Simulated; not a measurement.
**Does relaxation matter for the field gradients of Ca2Nb2O7?**

Start: an entry of the Crystallography Open Database (COD), taken as it stands.

Space group Fd-3m:1 (No. 227); a = 10.3400 Å.

| site | Wyckoff | site symmetry | x | y | z |
| --- | --- | --- | --- | --- | --- |
| Ca | 16c | .-3m | 0.6250 | 0.6250 | 0.1250 |
| Nb | 16d | .-3m | 0.1250 | 0.1250 | 0.6250 |
| O9 | 8a | -43m | 0.5000 | 0.5000 | 0.0000 |
| O11 | 48f | 2.mm | 0.2050 | 0.5000 | 0.0000 |

One atom of each set is listed; the run and its k-mesh use a cell of 22 atoms with edges of 7.31, 7.31, 7.31 Å.

Level of theory: DFT, PBE, plane waves and PAW, scalar-relativistic, 420 eV cutoff, Γ-centred 4×4×4 k-points, Fermi–Dirac smearing 0.02 eV.

The largest force at the start is 1.5 eV/Å. Relaxing the ions at fixed cell moves them by 0.105 Å at most (atom 12, O) and 0.077 Å rms.

```
site  moved (Å)          first shell before           first shell after  V_zz before (10²¹ V/m²)  η before
  Ca      0.000          8 O at 2.24–2.54 Å          8 O at 2.24–2.61 Å                    -8.54      0.00
  Nb      0.000               6 O at 2.01 Å               6 O at 1.97 Å                    10.09      0.00
 O11      0.105  2 Nb at 2.01 Å, angle 131°  2 Nb at 1.97 Å, angle 137°                    -1.29      0.40
```

Task: How do the gradients change?

Result: 

| site | V_zz after | η after | change of V_zz |
| --- | --- | --- | --- |
| Ca | -9.12 | 0.00 | -0.58 |
| Nb | 4.44 | 0.00 | -5.65 |
| O11 | -0.28 | 0.91 | +1.01 |

The largest change of V_zz is on Nb, from 10.09 to 4.44. In per cent, |V_zz| changes by +7 on Ca, -56 on Nb, -78 on O (all sites that start above 0.5). Where |V_zz| stays above 0.1, η moves most on O11, from 0.40 to 0.91. Sites without a gradient aren't listed.

Before: Without spin–orbit coupling (the program notes it for Nb) the gradients can shift by some per cent, and by up to a factor of two, as the program warns.
After: At this cell the PBE pressure is 8 GPa, so with PBE the cell would grow if it were relaxed. Without spin–orbit coupling (the program notes it for Nb) the gradients can shift by some per cent, and by up to a factor of two, as the program warns.

Run times: of two timed runs behind this (inputs of 22 atoms), the shorter needed 28 s of wall time and the longer 61 s, on one thread of Arm Neoverse V2. Launch command: `dft run input.yaml --threads 1 --pin off --max-ram 2560MiB --backend cpu --events-out ev --progress --plain --runs-dir out`. The hosts were shared with other jobs. The program was a development build.
